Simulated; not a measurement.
LiHg: the effect of target pressure

The system is LiHg.

```
Hg Li
1.0
     3.28700    0.00000    0.00000
     0.00000    3.28700    0.00000
     0.00000    0.00000    3.28700
Hg Li
1 1
Direct
  0.50000 0.50000 0.50000
  0.00000 0.00000 0.00000
```

Alike in all runs:

```yaml
Program: an electronic-structure code
Task: relaxation of cell and atoms
Functional: PBE
Potentials_or_basis: built-in PAW
Cutoff: "420 eV (not typed: the program's choice for these potentials)"
k_mesh: 8 × 8 × 8
Occupations: fermi-dirac, width 0.05 eV
Spin: no spin polarisation
```

Each run relaxes the cell or the atoms first.

| target pressure | target pressure | relaxed volume (Å³/atom) |
| --- | --- | --- |
| 0 GPa | - | 18.86 |
| 2 GPa | 2 GPa | 17.76 |
| 5 GPa | 5 GPa | 16.63 |
| 10 GPa | 10 GPa | 15.44 |
| 20 GPa | 20 GPa | ? |
| 30 GPa | 30 GPa | 12.94 |

**Question.** What does the run with target pressure 20 GPa give?

**Answer.** Relaxed volume 13.95 Å³/atom.

Worked out: In Murnaghan's law V^(-B') rises as a straight line in P. The other rows fit best with B' = 4.5, V0 = 18.84 Å³/atom and B0 = 31 GPa, which gives 13.89 Å³/atom at 20 GPa, against the run's 13.95.

Caveats: the plane-wave basis is chosen anew once the cell has moved, so the energies of steps on either side of that aren't comparable; the volume moved by over 15 % (some runs).

Run times: 6 timed runs behind this (PBE cell relaxation; inputs of 2 atoms) needed 0.61 to 1.7 s of wall time each (median 1.3 s), on 2 threads of AMD EPYC 9R45 (Zen 5). Launch command: `dft run input.yaml --threads 2 --pin off --max-ram 5632MiB --backend cpu --events-out ev --progress --plain --runs-dir out`. The hosts were shared, and the program was a development build.
